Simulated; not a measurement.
**Convergence of Al2Te5 with the k-point mesh**

All numbers below come from DFT PBE, scalar-relativistic, plane waves, PAW.

```
Al Te
1.0
     7.10550   -2.15246    0.01184
     7.07534    2.05101    0.03606
    -6.24113    0.09193    8.02084
Al Te
2 5
Direct
  0.36762 0.36064 0.59075
  0.64054 0.62878 0.40517
  0.57700 0.59728 0.87965
  0.43719 0.41015 0.13095
  0.99345 0.00384 0.00178
  0.19925 0.17977 0.61563
  0.82316 0.82236 0.40040
```

- plane-wave cutoff: 420 eV
- occupation rule: Gaussian smearing, 0.02 eV
- spin treatment: unpolarised

The atoms stay fixed while the k-point mesh is varied. ΔE is the energy extrapolated to zero smearing, less that of the reference run (6×6×4). The cell was strained and its atoms displaced at random, so that forces don't vanish. The meshes are Γ-centred. Spin–orbit coupling is left out. Pressure is positive in compression.

| mesh | ΔE (meV/atom) | P (GPa) | largest change of a force component (eV/Å) | gap on mesh (eV) | irreducible points |
| --- | --- | --- | --- | --- | --- |
| 1×1×1 | 1063 | 6.76 | 0.627 | 2.094 | 1 |
| 2×2×1 | 86.0 | 0.84 | 0.505 | 1.145 | 4 |
| 4×4×2 | 2.44 | 0.27 | 0.012 | 0.854 | 20 |
| 6×6×4 | 0.00 | 0.28 | 0.000 | 0.845 | 76 |

Cost: 4 timed runs behind this (PBE single point; inputs of 7 atoms) needed 2 to 74 s of wall time each, on 2 threads (processor not recorded). The program was a development build.
